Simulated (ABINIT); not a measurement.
The system is GaP.

```
Ga P
1.0
     3.84172    0.00000    0.00000
    -1.92086    3.32703    0.00000
     0.00000    0.00000    6.33293
Ga P
2 2
Direct
  0.33333 0.66667 0.00005
  0.66667 0.33333 0.50005
  0.33333 0.66667 0.37395
  0.66667 0.33333 0.87395
```

Measurements of this composition are mostly on another form, of space group No. 216.

Base run:

```yaml
Program: ABINIT 10.8.3 (patched build)
Functional: RPBE
Potentials_or_basis: JTH PAW PBE v2.0
Cutoff: 544 eV
k_mesh: 8 × 8 × 4
Occupations: fermi-dirac, width 0.05 eV
Spin: no spin polarisation
```

Its results: band gap on the k mesh 1.46 eV, direct; pressure 4.6 GPa.

After a change of settings the same cell gave: band gap on the k mesh 1.68 eV, direct; pressure 2.9 GPa. Which change was it?
A. functional from RPBE to HCTH407
B. functional from RPBE to PBEsol; k mesh from 8 × 8 × 4 to 6 × 6 × 3
C. functional from RPBE to LDA; potentials or basis from JTH PAW PBE v2.0 to JTH PAW LDA v2.0
D. functional from RPBE to WC

A.

Caveats: the PAW data sets were made with another functional, which shifts forces and pressure a little.

Runs at the PBE level aren't shown here.

Wall times with 4 atoms in the input: PBEsol single point (3 runs), 19 to 54 s each; LDA band structure, 69 s; RPBE band structure, 72 s; WC band structure, 72 s; HCTH407 band structure, 90 s. They ran on one thread of AMD EPYC 9R14 (Zen 4). Launch command: `abinit run.abi > log 2>&1`. This isn't a like-for-like benchmark. The hosts were shared with other jobs.
